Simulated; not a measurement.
input.yaml

```yaml
crystal:
  lattice:
    - [3.8418930778, 0.0, 0.0]
    - [-1.9209465389, 3.327177004, 0.0]
    - [0.0, 0.0, 7.1262383169]
  atoms:
    - { symbol: Sr, position: [0.0, 0.0, 0.0] }
    - { symbol: Mn, position: [0.6666666667, 0.3333333333, 0.3884475643], spin: 2.16 }
    - { symbol: Mn, position: [0.3333333333, 0.6666666667, 0.6115524357], spin: 2.16 }
    - { symbol: P, position: [0.6666666667, 0.3333333333, 0.7060202013] }
    - { symbol: P, position: [0.3333333333, 0.6666666667, 0.2939797987] }
basis:
  ecutwfc: 420
kpoints:
  mp_grid: { grid: [6, 6, 4] }
  band_path:
    path:
      - [[0.0, 0.0, 0.0], [0.5, 0.0, 0.0], [0.33333333, 0.33333333, 0.0], [0.0, 0.0, 0.0], [0.0, 0.0, 0.5], [0.5, 0.0, 0.5], [0.33333333, 0.33333333, 0.5], [0.0, 0.0, 0.5]]
      - [[0.5, 0.0, 0.5], [0.5, 0.0, 0.0]]
      - [[0.33333333, 0.33333333, 0.5], [0.33333333, 0.33333333, 0.0]]
    npoints: 4
hamiltonian:
  xc: hse06
scf:
  occupations: { method: gaussian, width: 0.1 }
output:
  forces: true
  stress: true
  eigenvalues: true
  populations: true
  dos: { projected: true, de: 0.02 }
  bader: false
  write_density: true
  write_potential: true
  elf: true
  volumetric_format: npy
magnetization:
  spin_polarized: true
```

Run as
```bash
dft run input.yaml --threads 2 --pin off --max-ram 5120MiB --backend cpu --events-out ev --progress --plain --runs-dir out
```

All numbers below come from an electronic-structure code, DFT HSE06, scalar-relativistic, plane waves, PAW.

From the run's log, abridged (final results; tables in files aren't shown):

```
SCF 5 converged in 4 iterations: F = -12857.611723 eV  dr2 = 2.93e-10
  Residual-converged pass: ⟨swp⟩=3.4  Hψ=3409  notcnv=0  max |occ|·‖R‖ = 3.1e-7 eV (tolerance 3.1e-7 eV) dr2=2.90e-10  dr2_m=8.88e-11  dr2_onsite=6.91e-11  max |Δocc| = 7.5e-13
hybrid outer 4: dexx = +4.500e-8 eV, tail = 2.98e-9 eV, Δε = 4.49e-4 eV (about 7.88e-5 eV left of the loop's levels), ΔF = 3.02e-3 eV/Å (tail 6.48e-4)
at 3 of the mixer's solves, all of them in the SCFs whose states led to this one, it left a direction of its history that read negative out of its fit and stepped the other way along it
this state was not tested for a lower state beside it, because the functional holds exact exchange (a hybrid, or Hartree-Fock), whose exchange loop this test does not read (fock_operator); the stability check (scf.self_checks: high) cannot read this state: a pseudopotential is PAW: the check reads norm-conserving sets alone
hybrid SCF converged: 4 outer / 31 inner (+18 warm-up), last move |dexx| = 4.50e-8 eV, tail = 2.98e-9 eV
Magnetization: 8.7690 μB (29.3845 up, 20.6155 down)
Absolute magnetization: 9.1256 μB (∫|ρ↑−ρ↓|, with the PAW one-centre terms)
Spin contamination: 0.2676 ħ² per cell (⟨S²⟩ above its minimum at these occupations)
Per-site moments (μB) at R_I (Å): [(0.08587378, 1.25856090), (3.76890951, 0.93352804), (3.76890951, 0.93352804), (-0.04523076, 0.93352804), (-0.04523076, 0.93352804)]
Free energy (F): -12857.611723 eV
Frozen-core exchange: fock
Harris-Foulkes:  -12857.611723 eV  (|F-HF|=1.20e-10)
Internal energy: -12857.604181 eV  (E = F + TS)
E sigma→0 (E₀):  -12857.607952 eV
Entropy (-TS):   -0.007543 eV (-1.509 meV/atom)
Fermi energy:    11.619678 eV
--- Per-component energies (eV) ---
  E_band       = -727.139099
  E_kinetic    = 1002.463223
  E_local      = -6413.437098  (includes V_loc(G=0)·N_el)
  E_nonlocal   = 768.036382
  E_hartree    = 2637.725430
  E_xc         = -424.018535
  E_vxc        = -463.028473  (∫ρ·V_xc dr)
  E_exx        = -172.564212  (= α·E_x^exact, valence–valence)
  E_paw        = -6376.900943  (= ΣΔE_a)
  E_vpaw       = -551.495139  (= ΣTr[D̂ρ^β])
  E_aug_tail   = -0.000015  (compensation charges beyond the density's cutoff)
  E_ewald      = -3877.991968
  E_core_change = -0.916445  (= ΣΔE_core)
  E_smearing   = -0.007543  (= −TS)
--- Forces (eV/Å), atoms counted from 1 ---
  atom   1  Sr     0.00000000     0.00000000     0.00000000
  atom   2  Mn     0.00000000     0.00000000    -1.39658692
  atom   3  Mn     0.00000000     0.00000000     1.39658692
  atom   4  P      0.00000000     0.00000000     2.85535345
  atom   5  P      0.00000000     0.00000000    -2.85535345
--- Stress (GPa, compression-positive) ---
       20.050894       0.000000       0.000000
        0.000000      20.050894       0.000000
        0.000000       0.000000      20.278769
  P = ⅓ Tr σ = 20.1269 GPa (201.269 kbar)
--- Band table (eV; the first three rows and the last of 48) ---
  k-point 0 ↑: bands = ["-76.2067", "-76.1817", "-43.6460", "-43.5867", "-43.5867", "-43.5794", "-43.5204", "-43.5204", "-26.6091", "-7.6390", "-7.2564", "-7.2564", "-2.6011", "-0.9298", "4.7066", "4.7066", "4.8528", "4.8528", "4.9728", "5.0686", "6.2948", "6.2948", "6.9118", "7.0773", "7.0773", "11.4736", "11.4736", "12.6417", "12.6537", "13.2112", "13.2112", "15.0733", "15.5547"]
  k-point 1 ↑: bands = ["-76.2067", "-76.1817", "-43.6459", "-43.5867", "-43.5867", "-43.5794", "-43.5204", "-43.5204", "-26.6091", "-7.6475", "-7.2564", "-7.2564", "-2.4396", "-1.1371", "4.4716", "4.6931", "4.6931", "4.8641", "4.8641", "5.8442", "6.3101", "6.3101", "6.9280", "7.0643", "7.0643", "11.1042", "11.6306", "11.6306", "12.8005", "12.8005", "14.1197", "15.3520", "15.4995"]
  k-point 2 ↑: bands = ["-76.2067", "-76.1817", "-43.6458", "-43.5867", "-43.5867", "-43.5794", "-43.5204", "-43.5204", "-26.6091", "-7.6560", "-7.2564", "-7.2564", "-2.2063", "-1.4151", "4.2998", "4.6810", "4.6810", "4.8743", "4.8743", "6.3158", "6.3255", "6.3255", "6.9754", "7.0512", "7.0512", "10.3532", "11.9670", "11.9670", "12.2706", "12.2706", "14.5950", "15.2910", "15.5912"]
  k-point 23 ↓: bands = ["-70.7615", "-70.7615", "-37.8004", "-37.8004", "-37.7437", "-37.6565", "-37.6565", "-37.6329", "-26.4907", "-7.5480", "-7.5480", "-7.3344", "-0.4835", "-0.4835", "6.2490", "6.2490", "6.5846", "6.8605", "8.0257", "8.0257", "11.0292", "12.2332", "12.2332", "12.3535", "13.2977", "14.1878", "14.1878", "15.1025", "15.1025", "16.3861", "16.3861", "16.5498", "17.8447"]
--- Löwdin populations: 5 sites ---
  site symbol q [e]    m [muB]
     0     Sr      8.4481     0.0434
     1     Mn     14.1347     4.1946
     2     Mn     14.1347     4.1946
     3      P      6.2044     0.0641
     4      P      6.2044     0.0641
  spilling = 0.017472 (of n_electrons = 50.000000)
```

The calculation finished and met its thresholds.

Time: 23 min on 2 threads of Arm Neoverse V2, with other jobs on the host, peak memory 2.8 GiB.

The state reached may not be the lowest one. Only parallel moments were tried here.